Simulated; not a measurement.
BaF2 (Frankdicksonite):

```
Ba F
1.0
     0.00000    3.10005    3.10005
     3.10005    0.00000    3.10005
     3.10005    3.10005    0.00000
Ba F
1 2
Direct
  0.00000 0.00000 0.00000
  0.75000 0.75000 0.75000
  0.25000 0.25000 0.25000
```

```yaml
Program: an electronic-structure code
Task: relaxation of cell and atoms
Functional: revPBE
Dispersion: D3(BJ)
Potentials_or_basis: built-in PAW
Cutoff: "420 eV (not typed: the program's choice for these potentials)"
k_mesh: 8 × 8 × 8
Occupations: fermi-dirac, width 0.05 eV
Spin: no spin polarisation
```

At the start: volume 19.86 Å³/atom.

Where does the relaxation end?

It ends after 5 steps and the volume is 20.38 Å³/atom (+2.6 %); space group Fm-3m (No. 225, to 0.05 Å).

Step by step:
| step | energy change (eV) | largest force (eV/Å) | volume (Å³) |
| --- | --- | --- | --- |
| 1 | 0.0000 | 0.0000 | 59.58 |
| 2 | -0.0031 | 0.0000 | 61.06 |
| 3 | -0.0068 | 0.0000 | 61.06 |
| 4 | -0.0067 | 0.0000 | 61.15 |
| 5 | -0.0069 | 0.0000 | 61.15 |

Final structure:
```
CELL_PARAMETERS angstrom
0.00000 3.12704 3.12704
3.12704 0.00000 3.12704
3.12704 3.12704 0.00000
ATOMIC_POSITIONS crystal
Ba 0.00000 0.00000 0.00000
F 0.75000 0.75000 0.75000
F 0.25000 0.25000 0.25000
```

Caveat: the plane-wave basis is chosen anew once the cell has moved, so the energies of steps on either side of that aren't comparable; the pressure holds a Pulay correction of +0.3 GPa for the finite cutoff; the PAW data sets come from PBE, with cores solved anew for the run's functional, which leaves a small shift of forces and pressure.

The revPBE+D3(BJ) cell relaxation behind this (3 atoms in its input) took 6.2 s of wall time on 2 threads of Arm Neoverse V1, with a peak memory of 0.34 GiB. Launch command: `dft run input.yaml --threads 2 --pin off --max-ram 5632MiB --backend cpu --events-out ev --progress --plain --runs-dir out`. The host was shared, so the time is rough. The program was a development build.
